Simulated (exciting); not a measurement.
Runs of exciting sodium on YSe. It takes space group Fm-3m (No. 225, cubic). The conventional cell has a = 5.703 Å, b = 5.703 Å, c = 5.703 Å, α = 90.00°, β = 90.00°, γ = 90.00°. Around Y (site symmetry m-3m) lie 6 Se at 2.85 Å. Around Se (site symmetry m-3m) lie 6 Y at 2.85 Å. 

```csv
task,level,smearing,epsengy,epspot,maxscl,outputlevel,gap on the mesh (eV),V0 of scaled cells (Å³/atom),B0 (GPa)
equation of state,PBEsol,fermi-dirac 0.05 eV,-,-,-,-,-,23.06,87
single point,PBE,fermi-dirac 0.05 eV,1e-05 Ha,1e-05 Ha,60,-,none,-,-
single point,PBE,gaussian 0.02 eV,1e-05 Ha,1e-05 Ha,60,low,none,-,-
single point,PBEsol,fermi-dirac 0.05 eV,1e-05 Ha,1e-05 Ha,60,-,none,-,-
equation of state,PBE,fermi-dirac 0.05 eV,-,-,-,-,-,24.03,(a)
```

Alike in all rows: potentials or basis all-electron LAPW+lo, shipped species files, valence relativity iora*; no spin polarisation; cell as given; k mesh 8 × 8 × 8; rgkmax 9.

**Question.** Estimate the missing entries.

**Answer.** (a) 81.

Caveats: the free energy is that total less TS from the occupations (some runs).

A k mesh can miss the band edges, and the runs leave out spin-orbit coupling on Se, Y.

A gap of «none» marks a metal or a gap under the smearing width.

Wall time of the runs with 2 atoms in the input, where recorded: PBEsol single point, 2.8 min; PBE single point (2 runs), 2.6 to 3.2 min each. They ran on one thread of Arm Neoverse V1 or Arm Neoverse V2. Launch command: `OMP_NUM_THREADS=1 exciting_smp`. Each time covers all that its run computed. The hosts were shared with other jobs.
